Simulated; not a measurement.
# SO2: pressure against volume

SO2, Aea2, a = 6.097 Å, b = 5.910 Å, c = 6.180 Å. The structure is a COD entry; whether it is the stable form wasn't checked. The program: PBE+D3(BJ), PAW, 420 eV, Γ-centred 4×6×6 mesh on 6 atoms, Gaussian smearing 0.02 eV; no spin polarisation. Shape and atoms are relaxed at each volume; pressure is positive in compression.

```
V (Å³/atom) P (GPa)
     16.332        ?
     16.888     0.98
     17.445     0.58
     18.002     0.26
     18.559     0.00
     19.116    -0.20
     19.672    -0.36
     20.415    -0.52
```

Q: Take V0 = 18.559 Å³/atom, fit the third-order Birch–Murnaghan form to the other rows, and predict the missing pressure.

A: With the Eulerian strain f = ½[(V0/V)^(2/3) − 1] and y = P/[3f(1 + 2f)^(5/2)], the form is the line y = B0 + 1.5 B0 (B0′ − 4) f. Rows (f, y): 0.03246, 8.60; 0.02107, 8.28; 0.01026, 8.03; -0.00976, 7.18; -0.01904, 6.94; -0.03078, 6.60. Means f = 0.0007017, y = 7.6050; Σ(Δf)² = 0.003005, ΣΔfΔy = 0.09862; the slope is their ratio. y = 7.582 + 32.82 f GPa, so B0 = 7.6 GPa and B0′ = 4 + 2 × (32.82)/(3 × 7.582) = 6.89. At V = 16.332, f = 0.04448, y = 9.042 and P = 1.49 GPa. The run gave 1.47 GPa, so the fit is 0.02 GPa too high, a small miss on the scale of the series.

Wall time of the runs with 6 atoms in the input, where recorded: PBE+D3(BJ) fixed-volume relaxation (7 runs), 46 to 68 s each; PBE+D3(BJ) cell relaxation, 64 s. They ran on one thread of Arm Neoverse V2. The times give a sense of scale, and aren't a controlled comparison. The hosts were shared, so the times are rough. The program was a development build.
